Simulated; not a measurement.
Runs of the program on EuMn2P2. It takes space group P-3m1 (No. 164, trigonal). The conventional cell has a = 4.143 Å, b = 4.143 Å, c = 7.034 Å, α = 90.00°, β = 90.00°, γ = 120.00°. Eu (site symmetry -3m) has 6 P at 3.01 Å as nearest neighbours. Mn (site symmetry 3m) has 4 P at 2.53 to 2.54 Å as nearest neighbours. P (site symmetry 3m) has 4 Mn at 2.53 to 2.54 Å as nearest neighbours.

```csv
U,gap on the mesh (eV),pressure (GPa),moment (μB),largest force (eV/Å)
"Eu f U = 8 eV, Mn d U = 8 eV",none,(b),(a),0.78
"Eu f U = 5 eV, Mn d U = 5 eV",none,3.1,16.84,0.63
"Eu f U = 2 eV, Mn d U = 2 eV",none,-2.2,16.21,0.41
"Eu f U = 1 eV, Mn d U = 1 eV",none,-5.0,(d),0.33
"Eu f U = 6 eV, Mn d U = 6 eV",none,4.3,16.91,(c)
"Eu f U = 3 eV, Mn d U = 3 eV",none,0.2,16.59,0.49
"Eu f U = 4 eV, Mn d U = 4 eV",none,1.8,16.75,0.56
```

Alike in all rows: task band structure; level PBEsol+U; potentials or basis built-in PAW; spin collinear, ferromagnetic start; cell as given; k mesh 8 × 8 × 4; cutoff (eV) 420; smearing fermi-dirac 0.05 eV.

Question: Fill in the values left out.

Answer: (a) 16.97; (b) 6.1; (c) 0.69; (d) 15.71.

Caveats: the magnetic or orbital state may not be the lowest; spin-orbit coupling is left out, which moves the levels of the heavy elements; only a ferromagnetic start was run, and an antiferromagnetic order may lie lower in energy; the PAW data sets come from PBE, with cores solved anew for the run's functional, which leaves a small shift of forces and pressure.

A k mesh can miss the band edges, and the runs leave out spin-orbit coupling on Eu.

A gap of «none» marks a metal or a gap under the smearing width.

Timing: 7 timed runs behind this (PBEsol+U band structure; inputs of 5 atoms) took 15 to 19 s of wall time each (median 16 s), on 2 threads of Intel Xeon 6975P-C (Granite Rapids). Launch command: `dft run input.yaml --threads 2 --pin off --max-ram 5632MiB --backend cpu --events-out ev --progress --plain --runs-dir out`. The hosts were shared, and the program was a development build.
